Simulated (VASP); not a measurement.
Crystal: Te2Au.

```xyz
3
Lattice="3.5974 -2.2073 0.0000 3.5974 2.2073 0.0000 -0.0034 0.0000 5.0703" Properties=species:S:1:pos:R:3 pbc="T T T"
Te    4.9587    0.0000    1.4619
Te    2.2326    0.0000    3.6084
Au    0.0000    0.0000    0.0000
```

- Program: VASP 6.6.1
- Task: relaxation of cell and atoms
- Functional: LDA
- Potentials or basis: VASP PAW LDA potentials, release 64 (Te, Au)
- Cutoff: 600 eV
- k mesh: 10 × 10 × 8
- Occupations: methfessel-paxton, width 0.1 eV
- Spin: no spin polarisation

At the start: pressure -4.0 GPa; volume 26.84 Å³/atom.

How do energy, volume and symmetry change on relaxing?

Over 24 steps the energy falls by 46.6 meV/atom and the volume is 24.86 Å³/atom (-7.4 %); space group P-3m1 (No. 164, to 0.05 Å).

The path:
```tsv
step	energy change (eV)	largest force (eV/Å)	pressure (GPa)	volume (Å³)
1	0.0000	0.0734	-4.04	80.52
2	-0.0538	0.4839	3.96	72.87
3	-0.0804	0.3280	0.63	75.47
4	-0.0982	0.2236	0.12	75.35
5	-0.0984	0.2265	0.07	75.34
6	-0.1090	0.2070	-0.19	75.42
7	-0.1254	0.1121	-0.74	75.64
8	-0.1258	0.1756	1.37	73.81
9	-0.1287	0.1438	0.32	74.69
10	-0.1332	0.0951	0.36	74.43
11	-0.1359	0.0971	0.52	74.07
12	-0.1353	0.1247	-1.11	75.41
13	-0.1376	0.1080	-0.26	74.69
14	-0.1394	0.0207	-0.11	74.65
15	-0.1394	0.0173	-0.07	74.64
16	-0.1395	0.0190	0.13	74.45
17	-0.1395	0.0185	0.05	74.53
18	-0.1395	0.0134	0.01	74.56
19	-0.1396	0.0150	-0.02	74.57
20	-0.1396	0.0125	0.01	74.54
21	-0.1396	0.0114	0.02	74.53
22	-0.1396	0.0083	0.01	74.56
23	-0.1397	0.0023	-0.07	74.62
24	-0.1397	0.0067	-0.01	74.58
```

Final structure:
```yaml
crystal:
  lattice:
    - [3.57607, -2.06384, 0.00125]
    - [3.57607, 2.06384, 0.00125]
    - [-0.00097, 0.00000, 5.05237]
  atoms:
    - { symbol: Te, position: [0.66678, 0.66678, 0.28896] }
    - { symbol: Te, position: [0.33322, 0.33322, 0.71104] }
    - { symbol: Au, position: [0.00000, 0.00000, 0.00000] }
```

Time and hardware: the LDA cell relaxation behind this (3 atoms in its input) needed 10 min (wall time) on 2 MPI ranks of Intel Xeon 6975P-C (Granite Rapids). Launch command: `mpirun -np 2 vasp_std > vasp.out`. The host was shared, so the time is rough.
